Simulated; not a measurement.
Input of a run:

The input input.yaml:

```yaml
crystal:
  lattice:
    - [3.593, 0.0, 0.0]
    - [0.0, 3.593, 0.0]
    - [0.0, 0.0, 3.593]
  atoms:
    - { symbol: Ni, position: [0.502492, 0.500543, 0.003239], spin: 1.0 }
    - { symbol: Ni, position: [0.49944, 0.011367, 0.492489], spin: 1.0 }
    - { symbol: Ni, position: [-0.01076, 0.50058, 0.496194], spin: 1.0 }
    - { symbol: Mn, position: [-0.001213, 0.001257, 0.003415], spin: 4.0 }
kpoints:
  mp_grid: { grid: [7, 7, 7] }
scf:
  occupations: { method: fermi_dirac, width: 0.05 }
hamiltonian:
  xc: pbe
  pseudopotentials: { kind: all_electron, lapw: { basis_error: 0.001 } }
magnetization:
  spin_polarized: true
output:
  forces: true
  stress: true
  eigenvalues: true
  populations: true
```

Potentials or basis: all-electron LAPW, scalar-relativistic.

The run is started by

```sh
$ dft run input.yaml --threads 4 --pin off --max-ram 12288MiB --backend cpu --events-out ev --progress --plain --runs-dir out
```

(1) Estimate the band gap on the k mesh.

(2) Predict the absolute moment.

Answers

(1) none (metal or under the smearing width).

(2) 5.37 μB per cell.

Timing: the PBE single point behind this (4 atoms in its input) took 2.9 min of wall time on 4 threads of Arm Neoverse V2, with a peak memory of 1.9 GiB. The host was shared with other jobs. The program was a development build.
